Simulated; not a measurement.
# CaZn (P1): convergence with smearing width

Aim: find how far smearing width must go before the results for CaZn settle, at r2SCAN. This setting moves, with any that are tied to it; all else stays.

All numbers are computed with an electronic-structure code; they aren't measurements. Logs are shortened: lines on timing, memory, paths and dates and some standing lists are left out, and cuts for length are marked.

## (1) The cell of the first run

The typed cell holds 2 atoms: a = 3.649 Å, b = 3.649 Å, c = 3.649 Å, α = 90.00°, β = 90.00°, γ = 90.00°.

The cell comes from a database or a generator and needn't be the stable form of this composition.

The cell isn't the ideal one: atoms moved at random, drawn with an rms of 0.05 Å.

## (2) With smearing width 0.3 eV

The input, input.yaml:

```yaml
crystal:
  lattice:
    - [3.64868372, 0.0, 0.0]
    - [0.0, 3.64868372, 0.0]
    - [0.0, 0.0, 3.64868372]
  atoms:
    - { symbol: Zn, position: [0.502003, 0.514279, 0.496932] }
    - { symbol: Ca, position: [-0.019689, -0.003483, 0.010422] }
hamiltonian:
  xc: r2scan
  pseudopotentials: { kind: paw }
kpoints:
  mp_grid: { grid: [5, 5, 5] }
scf:
  occupations: { method: fermi_dirac, width: 0.3 }
output:
  forces: true
  stress: true
  eigenvalues: true
```

Potentials or basis: built-in PAW.

The run is started by

```sh
> dft run input.yaml --threads 2 --pin off --max-ram 5632MiB --backend cpu --events-out ev --progress --plain --runs-dir out
```

It took 2.8 s on 2 threads of Intel Xeon 6975P-C (Granite Rapids), shared host; peak memory 0.5 GiB.

Results:

- Free energy: -5148.0037 eV
- Pressure: 0.4 GPa
- Largest force: 0.286 eV/Å
- Band gap on the k mesh: none (metal or under the smearing width)

## (3) With smearing width 0.2 eV

input.yaml: that of step 2 with these lines changed.

```diff
@@ -14,3 +14,3 @@
 scf:
-  occupations: { method: fermi_dirac, width: 0.3 }
+  occupations: { method: fermi_dirac, width: 0.2 }
 output:
```

Potentials or basis: built-in PAW.

The run is started by

```sh
> dft run input.yaml --threads 2 --pin off --max-ram 5632MiB --backend cpu --events-out ev --progress --plain --runs-dir out
```

It took 3 s on 2 threads of Intel Xeon 6975P-C (Granite Rapids), shared host; peak memory 0.49 GiB.

Results:

```yaml
Free_energy: -5147.9167 eV
Pressure: 0.2 GPa
Largest_force: 0.289 eV/Å
Band_gap_on_the_k_mesh: none (metal or under the smearing width)
```

## (4) With smearing width 0.15 eV

input.yaml: that of step 3 with these lines changed.

```diff
@@ -14,3 +14,3 @@
 scf:
-  occupations: { method: fermi_dirac, width: 0.2 }
+  occupations: { method: fermi_dirac, width: 0.15 }
 output:
```

The run is started by

```sh
> dft run input.yaml --threads 2 --pin off --max-ram 5632MiB --backend cpu --events-out ev --progress --plain --runs-dir out
```

It took 2.8 s on 2 threads of Intel Xeon 6975P-C (Granite Rapids), shared host; peak memory 0.5 GiB.

Results:

```yaml
Free_energy: -5147.8818 eV
Pressure: 0.2 GPa
Largest_force: 0.290 eV/Å
Band_gap_on_the_k_mesh: none (metal or under the smearing width)
```

## (5) With smearing width 0.1 eV

input.yaml: that of step 4 with these lines changed.

```diff
@@ -14,3 +14,3 @@
 scf:
-  occupations: { method: fermi_dirac, width: 0.15 }
+  occupations: { method: fermi_dirac, width: 0.1 }
 output:
```

The run is started by

```sh
> dft run input.yaml --threads 2 --pin off --max-ram 5632MiB --backend cpu --events-out ev --progress --plain --runs-dir out
```

Run time: 2.9 s. Hardware: 2 threads of Intel Xeon 6975P-C (Granite Rapids), shared host; peak memory 0.5 GiB.

What came out:

```
Free energy            : -5147.8501 eV
Pressure               : 0.1 GPa
Largest force          : 0.289 eV/Å
Band gap on the k mesh : none (metal or under the smearing width)
```

## (6) With smearing width 0.05 eV

input.yaml: that of step 5 with these lines changed.

```diff
@@ -14,3 +14,3 @@
 scf:
-  occupations: { method: fermi_dirac, width: 0.1 }
+  occupations: { method: fermi_dirac, width: 0.05 }
 output:
```

Potentials or basis: built-in PAW.

The run is started by

```sh
> dft run input.yaml --threads 2 --pin off --max-ram 5632MiB --backend cpu --events-out ev --progress --plain --runs-dir out
```

It took 3 s on 2 threads of Intel Xeon 6975P-C (Granite Rapids), shared host; peak memory 0.51 GiB.

The run converged. Its results:

| Item | Value |
| --- | --- |
| Free energy | -5147.8226 eV |
| Pressure | -0.1 GPa |
| Largest force | 0.289 eV/Å |
| Band gap on the k mesh | none (metal or under the smearing width) |

## (7) With smearing width 0.025 eV

input.yaml: that of step 6 with these lines changed.

```diff
@@ -14,3 +14,3 @@
 scf:
-  occupations: { method: fermi_dirac, width: 0.05 }
+  occupations: { method: fermi_dirac, width: 0.025 }
 output:
```

The run is started by

```sh
> dft run input.yaml --threads 2 --pin off --max-ram 5632MiB --backend cpu --events-out ev --progress --plain --runs-dir out
```

It took 2.9 s on 2 threads of Intel Xeon 6975P-C (Granite Rapids), shared host; peak memory 0.51 GiB.

It converged, with:

* Free energy: -5147.8129 eV
* Pressure: -0.2 GPa
* Largest force: 0.289 eV/Å
* Band gap on the k mesh: none (metal or under the smearing width)

## (8) With smearing width 0.01 eV

input.yaml: that of step 7 with these lines changed.

```diff
@@ -14,3 +14,3 @@
 scf:
-  occupations: { method: fermi_dirac, width: 0.025 }
+  occupations: { method: fermi_dirac, width: 0.01 }
 output:
```

The run is started by

```sh
> dft run input.yaml --threads 2 --pin off --max-ram 5632MiB --backend cpu --events-out ev --progress --plain --runs-dir out
```

Run time: 2.8 s. Hardware: 2 threads of Intel Xeon 6975P-C (Granite Rapids), shared host; peak memory 0.49 GiB.

The run converged. Its results:

```
Free energy            : -5147.8094 eV
Pressure               : -0.2 GPa
Largest force          : 0.288 eV/Å
Band gap on the k mesh : none (metal or under the smearing width)
```

## (9) With smearing width 0.005 eV

input.yaml: that of step 8 with these lines changed.

```diff
@@ -14,3 +14,3 @@
 scf:
-  occupations: { method: fermi_dirac, width: 0.01 }
+  occupations: { method: fermi_dirac, width: 0.005 }
 output:
```

Potentials or basis: built-in PAW.

The run is started by

```sh
> dft run input.yaml --threads 2 --pin off --max-ram 5632MiB --backend cpu --events-out ev --progress --plain --runs-dir out
```

Output:

```text
Warning: RAYON_NUM_THREADS=2 ignored (pool sized by the plan → 2); use --threads N
Engine: dft, x86_64-unknown-linux-gnu
Pseudopotentials: kind: paw
Pseudopotential: Zn, paw, valence charge 12, recommended cutoff 500 eV (meta_gga), Zn.paw
Pseudopotential: Ca, paw, valence charge 10, recommended cutoff 500 eV (meta_gga), Ca.paw
Functional definition: r2SCAN
  parameter k0 = 0.174
  parameter k1 = 0.065
  parameter a1 = 4.9479
  exchange = r2scan_x(k0 = k0, k1 = k1, a1 = a1)
  correlation = r2scan_c
Crystal: 2 atoms, lattice volume = 48.575 Å³
Basis set: ecut = 500 eV, 1237 PW (Γ), exchange–correlation on 108×108×108 points (64 copies of the dense FFT grid, shifted against one another)
Bands: 15, of which v1, the nominal top of the filled ones, is band 11 counted from 1 (10 counted from 0)
Symmetry: 1 space group operations
Space group: P1 (ITA 1), of the structure as read, at distance tolerance 3.6e-5 Å
k-points: 63 of 125 (time reversal used)
Non-local potential: Zn, projectors of the file, l = 0: 2, l = 1: 2, l = 2: 3, l = 3: 1
Non-local potential: Ca, projectors of the file, l = 0: 3, l = 1: 2, l = 2: 2
PAW form: soft (Blöchl's): semilocal exchange-correlation on the pseudo side does not see the compensation charge
PAW frozen core: Zn, regenerated for the run's functional (the file was generated under x = pbe(κ = 0.804, μ = 0.2195149727645171), c = pbe(β = 0.06672455060314922))
PAW frozen core: Ca, regenerated for the run's functional (the file was generated under x = pbe(κ = 0.804, μ = 0.2195149727645171), c = pbe(β = 0.06672455060314922))
PAW one-centre angular grid: Zn, 590 points (default); XC on 261 of its mesh's 2673 points in the sphere
PAW one-centre angular grid: Ca, 302 points (default); XC on 160 Gauss nodes
Initial density: superposition of atomic densities (neutral atoms: chi_scale 0, normalization atom), corrected by the library's trained network
Initial wavefunctions: pseudopotential atomic-orbital guess
Functional: x = r2scan, c = r2scan; τ floored in thin density (d = 2e-4 eV/Å³)
SCF iter   1: F=—  HF=-5147.769823 eV  |F-HF|=—  |Δ(HF+E_count)|=         —  Δρ=1.24e-2  dr2=5.00e-2  dr2_τ=3.02e-3  ethr=1.77e-3  ⟨swp⟩=6.5  Hψ=5697  notcnv=0
preconditioner: auto → none  [insulator: Δε(μ)=0.073 eV  Ē_g=14.031 eV  σ=0.005 eV  W_gap=0.77  n_scr=6 (ndim 8)  ℏωp=23.8 eV  f_vac=0.000  D(μ)=12.65/eV (n_scr^D=250)  ε∞_Penn≈3.9]
SCF iter   2: F=—  HF=-5147.814040 eV  |F-HF|=—  |Δ(HF+E_count)|=   4.42e-2  Δρ=6.36e-3  dr2=1.32e-2  dr2_τ=3.30e-4  ethr=2.27e-4  ⟨swp⟩=2.3  Hψ=2147  notcnv=0  defer=14
SCF iter   3: F=—  HF=-5147.807481 eV  |F-HF|=—  |Δ(HF+E_count)|=   6.56e-3  Δρ=1.88e-3  dr2=1.02e-3  dr2_τ=3.85e-5  ethr=5.98e-5  ⟨swp⟩=2.0  Hψ=1611  notcnv=0  defer=14
SCF iter   4: F=—  HF=-5147.808337 eV  |F-HF|=—  |Δ(HF+E_count)|=   8.56e-4  Δρ=3.74e-4  dr2=3.42e-5  dr2_τ=9.75e-6  ethr=4.64e-6  ⟨swp⟩=2.4  Hψ=1836  notcnv=0  defer=14
SCF iter   5: F=—  HF=-5147.808412 eV  |F-HF|=—  |Δ(HF+E_count)|=   7.51e-5  Δρ=6.09e-5  dr2=1.09e-6  dr2_τ=7.01e-8  ethr=1.56e-7  ⟨swp⟩=2.2  Hψ=1802  notcnv=0  defer=14
SCF iter   6: F=-5147.808417 eV  HF=-5147.808417 eV  |F-HF|=2.30e-7  |Δ(HF+E_count)|=   4.66e-6  Δρ=1.11e-5  dr2=3.53e-8  dr2_τ=1.72e-9  ethr=4.55e-10  ⟨swp⟩=7.5  Hψ=4848  notcnv=0
SCF 1 converged in 6 iterations: F = -5147.808417 eV  dr2 = 3.53e-8
SCF converged after 6 iterations
Free energy (F): -5147.808417 eV
Harris-Foulkes:  -5147.808417 eV  (|F-HF|=2.30e-7)
Internal energy: -5147.807436 eV  (E = F + TS)
E sigma→0 (E₀):  -5147.807926 eV
Entropy (-TS):   -0.000981 eV (-0.491 meV/atom)
Fermi energy:    7.320210 eV
--- Per-component energies (eV) ---
  E_band       = -138.100002
  E_kinetic    = 407.819622
  E_local      = -2507.831022  (includes V_loc(G=0)·N_el)
  E_nonlocal   = 675.697318
  E_hartree    = 990.924048
  E_xc         = -260.353392
  E_vxc        = -247.527741  (∫ρ·V_xc dr)
  E_paw        = -2708.745414  (= ΣΔE_a)
  E_vpaw       = -463.137929  (= ΣTr[D̂ρ^β])
  E_aug_tail   = -0.000059  (compensation charges beyond the density's cutoff)
  E_vtau       = 15.029959  (kinetic-family band-sum trace: ∫τ·v_τ [+ j·A + Jᵃ·Aᵃ] dr)
  E_ewald      = -1744.915253
  E_core_change = -0.403284  (= ΣΔE_core)
  E_smearing   = -0.000981  (= −TS)
  E_closure    = -0.000000  (closes the sum)
  Σ components = -5147.808417   (vs F -5147.808417, Δ=0.00e0)
--- Forces (eV/Å), atoms counted from 1 ---
  atom   1  Zn    -0.20056356    -0.16488483     0.12566327
  atom   2  Ca     0.20050195     0.16483605    -0.12562544
  max |Σ_I F_I| component: 6.16e-5 eV/Å
--- Stress (GPa, compression-positive) ---
       -0.231492       0.155958      -0.118640
        0.155958      -0.215827      -0.097296
       -0.118640      -0.097296      -0.202347
  P = ⅓ Tr σ = -0.2166 GPa (-2.166 kbar)
--- Band table (eV; the first three rows and the last of 63) ---
  k-point 0: bands = ["-35.1961", "-15.2746", "-15.2733", "-15.2733", "0.3050", "0.3059", "0.4744", "0.4775", "0.4776", "0.7764", "9.3961", "9.4043", "12.3404", "12.3876", "12.4194"]
  k-point 1: bands = ["-35.1919", "-15.3328", "-15.2691", "-15.2680", "0.3177", "0.3502", "0.4604", "0.4626", "0.4808", "1.2918", "8.2055", "9.5831", "11.2121", "11.2332", "12.1008"]
  k-point 2: bands = ["-35.1851", "-15.4269", "-15.2606", "-15.2595", "0.3369", "0.4139", "0.4373", "0.4385", "0.4868", "2.6907", "5.6242", "9.9462", "10.4613", "10.4800", "12.8236"]
  k-point 62: bands = ["-35.1770", "-15.4089", "-15.3103", "-15.3068", "0.3841", "0.4058", "0.4130", "0.4385", "0.4765", "3.3624", "6.4862", "8.7606", "10.3914", "10.5939", "11.6756"]
```

Run time: 3 s. Hardware: 2 threads of Intel Xeon 6975P-C (Granite Rapids), shared host; peak memory 0.5 GiB.

What came out:

```
Free energy            : -5147.8084 eV
Pressure               : -0.2 GPa
Largest force          : 0.288 eV/Å
Band gap on the k mesh : none (metal or under the smearing width)
```

## (10) Result

| smearing width | energy less the tightest run, at zero smearing (meV/atom) | pressure (GPa) | largest force (eV/Å) | SCF cycles | CPU time (s) | peak memory (GiB) |
| --- | --- | --- | --- | --- | --- | --- |
| 0.3 eV | -21.11 | 0.40 | 0.286 | 6 | 5.5 | 0.5 |
| 0.2 eV | -17.37 | 0.23 | 0.289 | 6 | 5.7 | 0.49 |
| 0.15 eV | -12.11 | 0.17 | 0.290 | 6 | 5.4 | 0.5 |
| 0.1 eV | -6.01 | 0.10 | 0.289 | 6 | 5.6 | 0.5 |
| 0.05 eV | -1.49 | -0.06 | 0.289 | 7 | 5.8 | 0.51 |
| 0.025 eV | -0.67 | -0.18 | 0.289 | 6 | 5.5 | 0.51 |
| 0.01 eV | -0.24 | -0.22 | 0.288 | 6 | 5.4 | 0.49 |
| 0.005 eV | 0.00 | -0.22 | 0.288 | 6 | 5.8 | 0.5 |

Against the tightest run, the energy stays within 1 meV/atom from 0.025 eV on; the pressure stays within 0.1 GPa from 0.025 eV on; the largest force stays within 0.005 eV/Å from 0.3 eV on. Narrower smearing needs a denser k mesh, so at a fixed mesh the narrowest width isn't the most accurate. The tightest run that finished is the yardstick and may itself not be fully converged.

Caveats: the PAW data sets come from PBE, with cores solved anew for the run's functional, which leaves a small shift of forces and pressure.
